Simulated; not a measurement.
Runs of the program on Na2Te. It takes space group Fm-3m (No. 225, cubic). Conventional cell: a = 7.314 Å, b = 7.314 Å, c = 7.314 Å, α = 90.00°, β = 90.00°, γ = 90.00°. Te (site symmetry m-3m) has 8 Na at 3.17 Å as nearest neighbours. Na (site symmetry -43m) is surrounded by 4 Te at 3.17 Å.

```tsv
task	level	cell	k mesh	cutoff (eV)	smearing	level	run kind	N empty bands	ecut chi	band energy target	gap on the mesh (eV)	pressure (GPa)
band structure	HSE06	as given	4 × 4 × 4	420	fixed	hse06	scf	-	-	-	2.84	-
band structure	LDA	as given	6 × 6 × 6	420	fixed	lda	scf	-	-	-	(a)	-1.6
band structure	PBEsol	as given	6 × 6 × 6	420	fixed	pbesol	scf	-	-	-	1.95	(b)
band structure	PBE0	as given	4 × 4 × 4	420	fixed	pbe0	scf	-	-	-	3.48	-
band structure	r2SCAN	as given	6 × 6 × 6	500	fixed	r2scan	scf	-	-	-	2.63	-0.3
```

Alike in all rows: potentials or basis built-in PAW; no spin polarisation.

Task: Estimate the missing entries.

Result: (a) 1.83; (b) -0.5.

Caveats: spin-orbit coupling is left out, which moves the levels of the heavy elements; the PAW data sets come from PBE, with cores solved anew for the run's functional, which leaves a small shift of forces and pressure.

A k mesh can miss the band edges, and the runs leave out spin-orbit coupling on Te.

Not every run made on this cell is shown here.

Cost: 5 timed runs behind this (inputs of 3 atoms) took 1 to 16 s of wall time each (median 2.5 s), on 2 threads of AMD EPYC 7R13 (Zen 3), plus one NVIDIA H100 GPU for 2 of the runs. The hosts were shared with other jobs. The program was a development build.
